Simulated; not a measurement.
The following input was run with an electronic-structure code.

```yaml
crystal:
  lattice:
    - [0.0, 2.732, 2.732]
    - [2.732, 0.0, 2.732]
    - [2.732, 2.732, 0.0]
  atoms:
    - { symbol: Sc, position: [0.0, 0.0, 0.0] }
    - { symbol: As, position: [0.5, 0.5, 0.5] }
basis:
  ecutwfc: 500
kpoints:
  mp_grid: { grid: [14, 14, 14] }
hamiltonian:
  xc: r2scan
scf:
  occupations: { method: gaussian, width: 0.1 }
output:
  forces: true
  stress: true
  eigenvalues: true
relax:
  adjacent_minimum: "off"
  f_tol: 0.005
  max_steps: 80
  cell: { stress_tol: 0.05 }
```

Run as
```bash
dft run input.yaml --threads 1 --pin off --max-ram 2560MiB --backend cpu --events-out ev --progress --plain --runs-dir out
```

Computed with DFT r2SCAN, scalar-relativistic, plane waves, PAW.

Abridged output:

```
Pseudopotentials: kind: paw
Pseudopotential: Sc, paw, valence charge 11, recommended cutoff 500 eV (meta_gga)
Pseudopotential: As, paw, valence charge 15, recommended cutoff 500 eV (meta_gga)
Functional definition: r2SCAN
Crystal: 2 atoms, lattice volume = 40.782 Å³
Basis set: ecut = 500 eV, 1037 PW (Γ), exchange–correlation on 120×120×120 points (64 copies of the dense FFT grid, shifted against one another)
Bands: 17, of which v1, the nominal top of the filled ones, is band 13 counted from 1 (12 counted from 0)
Symmetry: 48 space group operations
Space group: Fm-3m (ITA 225), of the structure as read, at distance tolerance 3.4e-5 Å
k-points: 104 of 2744
Initial density: superposition of atomic densities (neutral atoms: chi_scale 0, normalization atom), corrected by the library's trained network
Initial wavefunctions: pseudopotential atomic-orbital guess
Functional: x = r2scan, c = r2scan; τ floored in thin density (d = 2e-4 eV/Å³)
SCF iter   1: F=—  HF=-7008.359351 eV  |F-HF|=—  |Δ(HF+E_count)|=         —  Δρ=1.40e-2  dr2=1.33e-1  dr2_τ=9.75e-3  ethr=1.77e-3  ⟨swp⟩=4.7  Hψ=7315  notcnv=0
SCF iter   2: F=—  HF=-7008.388805 eV  |F-HF|=—  |Δ(HF+E_count)|=   2.95e-2  Δρ=8.51e-3  dr2=4.40e-2  dr2_τ=4.31e-3  ethr=5.10e-4  ⟨swp⟩=2.7  Hψ=3836  notcnv=0  defer=1
SCF iter   3: F=—  HF=-7008.377253 eV  |F-HF|=—  |Δ(HF+E_count)|=   1.16e-2  Δρ=2.05e-3  dr2=1.17e-3  dr2_τ=5.51e-5  ethr=1.69e-4  ⟨swp⟩=2.2  Hψ=2778  notcnv=0  defer=1
SCF iter   4: F=—  HF=-7008.378064 eV  |F-HF|=—  |Δ(HF+E_count)|=   8.11e-4  Δρ=1.14e-3  dr2=8.96e-4  dr2_τ=1.63e-5  ethr=4.52e-6  ⟨swp⟩=2.9  Hψ=3017  notcnv=0  defer=1
SCF iter   5: F=—  HF=-7008.377909 eV  |F-HF|=—  |Δ(HF+E_count)|=   1.55e-4  Δρ=6.01e-4  dr2=2.60e-4  dr2_τ=1.63e-6  ethr=3.45e-6  ⟨swp⟩=1.8  Hψ=1959  notcnv=0  defer=1
SCF iter   6: F=—  HF=-7008.377860 eV  |F-HF|=—  |Δ(HF+E_count)|=   4.90e-5  Δρ=6.30e-5  dr2=2.19e-6  dr2_τ=3.91e-8  ethr=1.00e-6  ⟨swp⟩=2.0  Hψ=2173  notcnv=0  defer=1
SCF iter   7: F=—  HF=-7008.377861 eV  |F-HF|=—  |Δ(HF+E_count)|=   9.31e-7  Δρ=6.64e-6  dr2=2.25e-8  dr2_τ=8.04e-10  ethr=3.85e-10  ⟨swp⟩=3.1  Hψ=7200  notcnv=0
SCF iter   8: F=-7008.377861 eV  HF=-7008.377861 eV  |F-HF|=4.07e-10  |Δ(HF+E_count)|=   1.67e-9  Δρ=1.16e-6  dr2=7.31e-10  dr2_τ=2.86e-11  ethr=8.65e-11  ⟨swp⟩=2.0  Hψ=5343  notcnv=0
SCF 1 converged in 8 iterations: F = -7008.377861 eV  dr2 = 7.31e-10
relax step   1: F+E_penalty+E_count = -7008.37786111 eV  Δ(F+E_penalty+E_count) = +0.000e0 eV  max|allowed force component| = 2.038e-30 eV/Å  Δτ_max = 0.0000 Å  P = +0.552 GPa  Ω = 40.782 Å³  (8 SCF iters, dr2 threshold 1.00e-7 eV, accepted)
Crystal: 2 atoms, lattice volume = 41.220 Å³
Initial density: handed on by an earlier stage of this run
Initial wavefunctions: those handed on with the density
SCF iter   1: F=—  HF=-7008.376319 eV  |F-HF|=—  |Δ(HF+E_count)|=         —  Δρ=5.97e-4  dr2=2.84e-4  dr2_τ=9.28e-4  ethr=1.07e-6  ⟨swp⟩=2.2  Hψ=9570  notcnv=0
SCF iter   2: F=—  HF=-7008.377870 eV  |F-HF|=—  |Δ(HF+E_count)|=   1.55e-3  Δρ=2.20e-4  dr2=2.10e-5  dr2_τ=2.10e-6  ethr=1.07e-6  ⟨swp⟩=2.0  Hψ=3120  notcnv=0
SCF iter   3: F=—  HF=-7008.377868 eV  |F-HF|=—  |Δ(HF+E_count)|=   1.36e-6  Δρ=1.29e-4  dr2=6.11e-6  dr2_τ=1.37e-7  ethr=8.08e-8  ⟨swp⟩=2.9  Hψ=3042  notcnv=0
SCF iter   4: F=—  HF=-7008.377871 eV  |F-HF|=—  |Δ(HF+E_count)|=   2.17e-6  Δρ=3.97e-5  dr2=9.17e-7  dr2_τ=1.99e-8  ethr=2.35e-8  ⟨swp⟩=2.0  Hψ=2990  notcnv=0
SCF iter   5: F=-7008.377871 eV  HF=-7008.377871 eV  |F-HF|=6.06e-8  |Δ(HF+E_count)|=   1.84e-7  Δρ=1.81e-5  dr2=1.91e-7  dr2_τ=2.75e-9  ethr=7.69e-10  ⟨swp⟩=5.0  Hψ=7023  notcnv=0
SCF 2 converged in 5 iterations: F = -7008.377871 eV  dr2 = 1.91e-7
relax step   2: F+E_penalty+E_count = -7008.37787088 eV  Δ(F+E_penalty+E_count) = -9.773e-6 eV  max|allowed force component| = 1.578e-30 eV/Å  Δτ_max = 0.0000 Å  P = -0.433 GPa  Ω = 41.220 Å³  energy of the carried Pulay correction = -1.420e-4 eV  (5 SCF iters, dr2 threshold 2.00e-7 eV, accepted)
Crystal: 2 atoms, lattice volume = 41.026 Å³
SCF iter   1: F=—  HF=-7008.377892 eV  |F-HF|=—  |Δ(HF+E_count)|=         —  Δρ=2.67e-4  dr2=5.69e-5  dr2_τ=1.79e-4  ethr=2.10e-7  ⟨swp⟩=2.1  Hψ=9606  notcnv=0
SCF iter   2: F=—  HF=-7008.378198 eV  |F-HF|=—  |Δ(HF+E_count)|=   3.05e-4  Δρ=9.51e-5  dr2=3.72e-6  dr2_τ=4.37e-7  ethr=2.10e-7  ⟨swp⟩=2.0  Hψ=3120  notcnv=0
SCF iter   3: F=—  HF=-7008.378197 eV  |F-HF|=—  |Δ(HF+E_count)|=   3.25e-7  Δρ=5.46e-5  dr2=9.78e-7  dr2_τ=2.66e-8  ethr=1.43e-8  ⟨swp⟩=3.0  Hψ=2995  notcnv=0
SCF iter   4: F=-7008.378197 eV  HF=-7008.378197 eV  |F-HF|=1.62e-8  |Δ(HF+E_count)|=   1.90e-7  Δρ=1.58e-5  dr2=1.24e-7  dr2_τ=3.42e-9  ethr=7.69e-10  ⟨swp⟩=2.2  Hψ=6556  notcnv=0
SCF 3 converged in 4 iterations: F = -7008.378197 eV  dr2 = 1.24e-7
relax step   3: F+E_penalty+E_count = -7008.37819738 eV  Δ(F+E_penalty+E_count) = -3.265e-4 eV  max|allowed force component| = 2.301e-30 eV/Å  Δτ_max = 0.0000 Å  P = -0.003 GPa  Ω = 41.026 Å³  energy of the carried Pulay correction = -7.938e-5 eV  (4 SCF iters, dr2 threshold 2.00e-7 eV, accepted)
Initial wavefunctions: pseudopotential atomic-orbital guess (no wavefunctions were taken with the density)
SCF iter   1: F=—  HF=-7008.378272 eV  |F-HF|=—  |Δ(HF+E_count)|=         —  Δρ=1.93e-5  dr2=1.29e-7  dr2_τ=4.34e-8  ethr=2.07e-9  ⟨swp⟩=3.1  Hψ=13151  notcnv=0
SCF iter   2: F=—  HF=-7008.378272 eV  |F-HF|=—  |Δ(HF+E_count)|=   9.50e-9  Δρ=1.24e-5  dr2=5.77e-8  dr2_τ=2.85e-9  ethr=4.98e-10  ⟨swp⟩=2.0  Hψ=3009  notcnv=0
SCF iter   3: F=—  HF=-7008.378272 eV  |F-HF|=—  |Δ(HF+E_count)|=   3.16e-8  Δρ=6.88e-6  dr2=2.29e-8  dr2_τ=3.79e-10  ethr=2.22e-10  ⟨swp⟩=1.0  Hψ=1768  notcnv=0
SCF iter   4: F=—  HF=-7008.378272 eV  |F-HF|=—  |Δ(HF+E_count)|=   1.86e-8  Δρ=1.51e-6  dr2=5.48e-10  dr2_τ=8.50e-11  ethr=8.80e-11  ⟨swp⟩=2.0  Hψ=2182  notcnv=0
SCF iter   5: F=-7008.378272 eV  HF=-7008.378272 eV  |F-HF|=9.09e-12  |Δ(HF+E_count)|=  4.73e-10  Δρ=2.19e-7  dr2=1.62e-11  dr2_τ=2.05e-12  ethr=1.00e-12  ⟨swp⟩=4.0  Hψ=8159  notcnv=0
SCF 4 converged in 5 iterations: F = -7008.378272 eV  dr2 = 1.62e-11
SCF converged after 5 iterations
Free energy (F): -7008.378272 eV
Harris-Foulkes:  -7008.378272 eV  (|F-HF|=9.09e-12)
Internal energy: -7008.377218 eV  (E = F + TS)
E sigma→0 (E₀):  -7008.377745 eV
Entropy (-TS):   -0.001055 eV (-0.527 meV/atom)
Fermi energy:    11.039700 eV
--- Per-component energies (eV) ---
  E_band       = -383.921781
  E_kinetic    = 366.698828
  E_local      = -2427.694123  (includes V_loc(G=0)·N_el)
  E_nonlocal   = -590.160928
  E_hartree    = 1191.727939
  E_xc         = -176.987066
  E_vxc        = -229.243266  (∫ρ·V_xc dr)
  E_paw        = -2811.183548  (= ΣΔE_a)
  E_vpaw       = 99.365780  (= ΣTr[D̂ρ^β])
  E_aug_tail   = -0.000003  (compensation charges beyond the density's cutoff)
  E_vtau       = 13.656226  (kinetic-family band-sum trace: ∫τ·v_τ [+ j·A + Jᵃ·Aᵃ] dr)
  E_ewald      = -2559.082418
  E_core_change = -1.695900  (= ΣΔE_core)
  E_smearing   = -0.001055  (= −TS)
--- Forces (eV/Å), atoms counted from 1 ---
  atom   1  Sc     0.00000000     0.00000000     0.00000000
  atom   2  As     0.00000000     0.00000000     0.00000000
--- Stress (GPa, compression-positive) ---
       -0.002081       0.000000       0.000000
        0.000000      -0.002081       0.000000
        0.000000       0.000000      -0.002081
  P = ⅓ Tr σ = -0.0021 GPa (-0.021 kbar)
--- Band table (eV; the first three rows and the last of 104) ---
  k-point 0: bands = ["-40.8208", "-24.2853", "-24.2853", "-24.2678", "-24.2678", "-24.2678", "-18.4253", "-18.4253", "-18.4253", "-1.1971", "11.7902", "11.7902", "11.7902", "12.1713", "12.1713", "12.1713", "12.4804"]
  k-point 1: bands = ["-40.8204", "-24.2855", "-24.2855", "-24.2678", "-24.2677", "-24.2677", "-18.4300", "-18.4253", "-18.4253", "-1.1338", "11.0535", "11.2449", "11.2449", "12.2711", "12.2711", "12.5540", "13.0517"]
  k-point 2: bands = ["-40.8194", "-24.2859", "-24.2859", "-24.2677", "-24.2675", "-24.2675", "-18.4432", "-18.4255", "-18.4255", "-0.9487", "9.9458", "10.5655", "10.5655", "12.4394", "12.4394", "12.8279", "13.9276"]
  k-point 103: bands = ["-40.8113", "-24.2866", "-24.2841", "-24.2673", "-24.2663", "-24.2644", "-18.4845", "-18.4743", "-18.4545", "0.6006", "7.5916", "8.0299", "8.4309", "13.0611", "13.6662", "13.9403", "14.1404"]
--- Relaxed structure (3 steps of the walk, 3 accepted, 1 SCFs on fresh bases) ---
  F+E_penalty+E_count = -7008.37827249 eV   max|allowed force component| = 1.874e-30 eV/Å   (the final SCF, on the basis selected at the relaxed cell)
  cell:  # Å, volume = 41.0264 Å³
    - [0.0, 2.73743993, 2.73743993]
    - [2.73743993, 0.0, 2.73743993]
    - [2.73743993, 2.73743993, 0.0]
  atoms:
    - { symbol: Sc, position: [0.0, 0.0, 0.0] }
    - { symbol: As, position: [0.5, 0.5, 0.5] }
```

The relaxation met its thresholds.

The run took 29 s on 1 thread of Arm Neoverse V2, on a shared host, peak memory 0.51 GiB.